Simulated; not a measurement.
Crystal: MgBr2.

```xyz
3
Lattice="3.8100 0.0000 0.0000 -1.9050 3.2996 0.0000 0.0000 0.0000 6.2600" Properties=species:S:1:pos:R:3 pbc="T T T"
Br    1.9050    1.0999    4.6950
Br    0.0000    2.1997    1.5650
Mg    0.0000    0.0000    0.0000
```

Base run:

* Program: an electronic-structure code
* Functional: r2SCAN
* Potentials or basis: all-electron LAPW, scalar-relativistic
* Cutoff: 174 eV (chosen from the basis error)
* Basis error allowed: 0.002 eV/atom
* k mesh: 8 × 8 × 5
* Occupations: fermi-dirac, width 0.05 eV
* Spin: no spin polarisation

Its results: band gap on the k mesh 5.12 eV, direct; pressure -0.3 GPa; largest force 0.441 eV/Å.

Question: The run is repeated on the same cell with these changes: functional from r2SCAN to PBEsol. What comes out?

Answer: Band gap on the k mesh 4.12 eV, direct; pressure -0.9 GPa; largest force 0.402 eV/Å.

r2SCAN gives the wider gap, since meta-GGAs in the generalised Kohn-Sham scheme recover part of the derivative discontinuity.

Caveats: the cell's inner coordinates are idealised or old, which leaves forces on the atoms; this functional lacks dispersion, which binds the layers, so the pressure and a relaxed spacing across them are unreliable (some runs).

Wall-clock times with 3 atoms in the input: PBEsol band structure, 6.2 s; r2SCAN band structure, 6.6 s. They ran on 2 threads of Intel Xeon 6975P-C (Granite Rapids). Each time covers all that its run computed. The hosts were shared, so the times are rough. The program was a development build.
